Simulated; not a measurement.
# Notes on ThIr2

```xyz
6
Lattice="0.0000 3.8243 3.8243 3.8243 0.0000 3.8243 3.8243 3.8243 0.0000" Properties=species:S:1:pos:R:3 pbc="T T T"
Ir    4.7804    4.7804    4.7804
Ir    4.7804    2.8682    2.8682
Ir    2.8682    2.8682    4.7804
Ir    2.8682    4.7804    2.8682
Th    0.0000    0.0000    0.0000
Th    1.9122    1.9122    1.9122
```

Single point with HSE06, no spin polarisation. Cutoff 420 eV, PAW datasets, 6×6×6 Γ-centred k mesh, cold filling (width 0.0119 eV).

Describe some of the short contacts.

Ir–Ir at 2.70 Å: least valence density 0.46 e/Å³ and ELF 0.37 there. Ir–Th at 3.17 Å: least valence density 0.25 e/Å³ and ELF 0.23 there. Th–Th at 3.31 Å: least valence density 0.15 e/Å³ and ELF 0.06 there. Both are smooth PAW fields, read partly inside the augmentation spheres.

How is the charge shared?

Bader charges in e: Th +1.75, Ir -0.88. In the mean Th gives up most and Ir takes most.

What does the stress say?

The pressure is -0.5 GPa (compression positive), so with the atoms held at these fractions the cell is close to zero pressure.

What happens at the Fermi level?

It is a metal, with about 4.7 states/eV a cell as the mean within 0.25 eV of the Fermi level, mostly Ir d (48 %) and Th d (27 %).

Origin: a database entry at a rescaled volume. Caveats: the exchange threshold is loose for a stress; the SCF threshold is loose for a stress.

The run behind this (6 atoms in its input) took 13 min (wall time) on 2 threads of AMD EPYC 7R13 (Zen 3), with a peak memory of 4.2 GiB. Command: `dft run input.yaml --threads 2 --pin off --max-ram 5120MiB --backend cpu --events-out ev --progress --plain --runs-dir out`. The host was shared, and the program was a development build.
